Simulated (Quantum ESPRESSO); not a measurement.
# TlBr: single point with r2SCAN-X

The system is TlBr.

```
Tl Br
1.0
     3.98000    0.00000    0.00000
     0.00000    3.98000    0.00000
     0.00000    0.00000    3.98000
Tl Br
1 1
Direct
  0.00000 0.00000 0.00000
  0.50000 0.50000 0.50000
```

| Quantity | Value |
| --- | --- |
| Program | Quantum ESPRESSO 7.5 |
| Task | single point |
| Functional | r2SCAN-X |
| Potentials or basis | SG15 PBE 1.2 |
| Cutoff | 844 eV |
| Density cutoff | 3374 eV |
| k mesh | 2 × 2 × 2 |
| Occupations | fixed |
| Spin | no spin polarisation |
| Share of exact exchange | 0.25 |
| q mesh for exact exchange | 2 × 2 × 2 |
| Cutoff for exact exchange | 1687.11 eV |
| Symmetry | off |
| Mixing beta | 0.5 |
| Most SCF iterations | 120 |
| SCF threshold | 1e-07 Ry |

```yaml
Band_gap_on_the_k_mesh: 3.43 eV, direct
```

Levels at points of the mesh, in eV from the valence-band top:
| k point | band 8 | band 9 | band 10 | band 11 | band 12 | band 13 |
| --- | --- | --- | --- | --- | --- | --- |
| (0.00, 0.00, 0.00) | -1.31 | -1.31 | -1.31 | 8.93 | 8.93 | 8.93 |
| (0.00, 0.00, -0.50) | -0.70 | -0.70 | 0.00 | 3.43 | 7.39 | 7.39 |
| (0.00, -0.50, 0.00) | -0.70 | -0.70 | 0.00 | 3.43 | 7.39 | 7.39 |
| (0.00, -0.50, -0.50) | -3.08 | -3.08 | -0.64 | 6.57 | 6.57 | 8.95 |
| (-0.50, 0.00, 0.00) | -0.70 | -0.70 | 0.00 | 3.43 | 7.39 | 7.39 |
| (-0.50, 0.00, -0.50) | -3.08 | -3.08 | -0.64 | 6.57 | 6.57 | 8.95 |
| (-0.50, -0.50, 0.00) | -3.08 | -3.08 | -0.64 | 6.57 | 6.57 | 8.95 |
| (-0.50, -0.50, -0.50) | -1.90 | -1.90 | -1.90 | 3.62 | 3.62 | 3.62 |

Wall time 50 s on 2 MPI ranks on Arm Neoverse V1, on a shared host, peak memory 0.16 GiB a rank.

Caveat: the k mesh is coarse (spacing up to 0.79 Å⁻¹), so the values aren't converged; the mesh is coarse for exact exchange, which widens gaps; spin-orbit coupling is left out, which as a rule narrows the gap of such compounds by several tenths of an eV. A k mesh can miss the band edges.
